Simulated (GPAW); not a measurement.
Crystal: SiO2.

```
Si O
1.0
     3.97557    2.29530    2.61654
    -3.97557    2.29530    2.61654
     0.00000   -4.59060    2.61654
Si O
3 6
Cartesian
  -0.8574 -1.4851 3.9248
  1.7148 0.0000 3.9248
  -0.8574 1.4851 3.9248
  -1.3259 -2.2940 2.6165
  -1.5148 0.0000 3.9248
  2.6496 -0.0013 2.6165
  0.7574 -1.3118 3.9248
  -1.3237 2.2953 2.6165
  0.7574 1.3118 3.9248
```

The cell comes from a database or a generator and needn't be the stable form of this composition.

* Program: GPAW 26.7.0
* Task: relaxation of cell and atoms
* Functional: PBEsol
* Dispersion: D4
* Potentials or basis: PAW data sets generated in the run's folder for this functional
* Cutoff: 800 eV
* Basis: pw
* k mesh: 3 × 3 × 3
* Occupations: fermi-dirac, width 0.05 eV
* Spin: no spin polarisation

At the start: pressure 4.0 GPa; volume 15.92 Å³/atom.

Task: How do energy, volume and symmetry change on relaxing?

Result: Over 7 steps the energy falls by 6.4 meV/atom and the volume is 16.09 Å³/atom (+1.1 %); space group R32 (No. 155, to 0.05 Å).

The path:
| step | energy change (eV) | largest force (eV/Å) | pressure (GPa) | volume (Å³) |
| --- | --- | --- | --- | --- |
| 1 | 0.0000 | 0.5631 | 4.00 | 143.26 |
| 2 | -0.0254 | 0.3997 | 3.09 | 143.53 |
| 3 | -0.0531 | 0.1050 | 0.80 | 144.26 |
| 4 | -0.0543 | 0.0849 | 0.59 | 144.37 |
| 5 | -0.0569 | 0.0848 | 0.15 | 144.66 |
| 6 | -0.0578 | 0.0499 | 0.04 | 144.79 |
| 7 | -0.0580 | 0.0193 | 0.06 | 144.83 |

Final structure:
```cif
data_structure
_symmetry_space_group_name_H-M 'P 1'
_symmetry_Int_Tables_number 1
_cell_length_a 5.3025
_cell_length_b 5.3025
_cell_length_c 5.3025
_cell_angle_alpha 97.543
_cell_angle_beta 97.543
_cell_angle_gamma 97.543
_cell_volume 144.83
loop_
_atom_site_label
_atom_site_type_symbol
_atom_site_fract_x
_atom_site_fract_y
_atom_site_fract_z
_atom_site_occupancy
Si1 Si 0.28412 0.50000 0.71588 1
O1 O 0.00000 0.32944 0.67056 1
O2 O 0.30682 0.69318 0.50000 1
O3 O 0.67056 0.00000 0.32944 1
O4 O 0.50000 0.30682 0.69318 1
Si2 Si 0.71588 0.28412 0.50000 1
Si3 Si 0.50000 0.71588 0.28412 1
O5 O 0.32944 0.67056 0.00000 1
O6 O 0.69318 0.50000 0.30682 1
```

Caveat: the k mesh is coarse; the real-space grid changes only in steps as the cell moves.

Run time: the PBEsol+D4 cell relaxation behind this (9 atoms in its input) took 5 min of wall time on one thread of Arm Neoverse V1. The host was shared, so the time is rough.
